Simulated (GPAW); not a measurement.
Here is a GPAW 26.7.0 calculation.

File run.py:

```python
from ase.calculators.mixing import SumCalculator
from ase.filters import FrechetCellFilter
from ase.io import read, write
from ase.optimize import BFGS
from dftd3.ase import DFTD3
from gpaw import GPAW, PW

atoms = read('CdS.xyz')

calc = GPAW(mode=PW(600),
            xc='RPBE',
            kpts={'size': (8, 8, 8), 'gamma': True},
            occupations={'name': 'fermi-dirac', 'width': 0.05},
            nbands=18,
            convergence={'density': 1e-05, 'forces': 0.0001},
            maxiter=150,
            txt='gpaw.txt')
atoms.calc = SumCalculator([calc, DFTD3(method='rpbe', damping='d3bj')])
opt = BFGS(FrechetCellFilter(atoms), trajectory='relax.traj', logfile='-')
done = opt.run(fmax=0.01, steps=40)
calc.write('gs.gpw')
write('result.traj', atoms)
print('Converged:', done)
print('Cell:', atoms.cell.cellpar().round(4))
print('Volume:', round(atoms.get_volume(), 4))
print(atoms.get_scaled_positions().round(5))
```

CdS.xyz

```xyz
2
Lattice="0.0000000000 2.9165000000 2.9165000000 2.9165000000 0.0000000000 2.9165000000 2.9165000000 2.9165000000 0.0000000000" Properties=species:S:1:pos:R:3 pbc="T T T"
Cd     0.0000000000      0.0000000000      0.0000000000
S      4.3747500000      4.3747500000      4.3747500000
```

Potentials or basis: the program's PAW data sets (release 1.2.1) made for this functional, pw.

Command:

```console
$ OMP_NUM_THREADS=1 python run.py
```

Question: Estimate the space group after relaxing (to 0.05 Å).

Answer: F-43m (No. 216).

Question: Estimate the dispersion energy per atom.

Answer: -1.255 eV.

Question: What does it give for the band gap on the k mesh?

Answer: 1.44 eV, direct.

Final structure:
```xyz
2
Lattice="0.0000 2.8540 2.8540 2.8540 0.0000 2.8540 2.8540 2.8540 0.0000" Properties=species:S:1:pos:R:3 pbc="T T T"
Cd    0.0000    0.0000    0.0000
S     4.2810    4.2810    4.2810
```

Caveat: the real-space grid changes only in steps as the cell moves.

The RPBE+D3(BJ) cell relaxation behind this (2 atoms in its input) took 64 s (wall time) on one thread of Arm Neoverse V1. The host was shared, so the time is rough.
